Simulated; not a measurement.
# RuSi: how the free axis answers a strain

RuSi, Pm-3m, a = 2.936 Å. The structure is a Materials Project entry; whether it is the stable form wasn't checked. The program: PBE, PAW, 420 eV, Γ-centred 14×14×14 mesh on 2 atoms, Gaussian smearing 0.10 eV; no spin polarisation. Series: uniaxial strain along a, with b, c and atoms relaxed; x is the strain in per cent. y is the change of c in per cent of 2.936 Å.

```
x (%) y (%)
 -6.0      ?
 -4.0   0.89
 -2.0   0.43
  0.0   0.00
  2.0  -0.42
  4.0  -0.81
  6.0  -1.23
```

Fit y = c1 x + c2 x² to the other rows, say what c1 measures, and predict the missing y.

Least squares on the rows shown. y = −0.2140 x + 0.001772 x². So −c1 = 0.214 is Poisson's ratio for this pair of axes. At x = -6.0 the fit asked for gives 1.35 %. The run gave 1.38 %, so the fit is 0.03 % too low, a small miss on the scale of the series.

Wall-clock times with 2 atoms in the input, where recorded: PBE single point, 3.6 s; PBE cell relaxation (6 runs), 39 to 44 s each. They ran on one thread (processor not recorded). This isn't a like-for-like benchmark. The program was a development build.
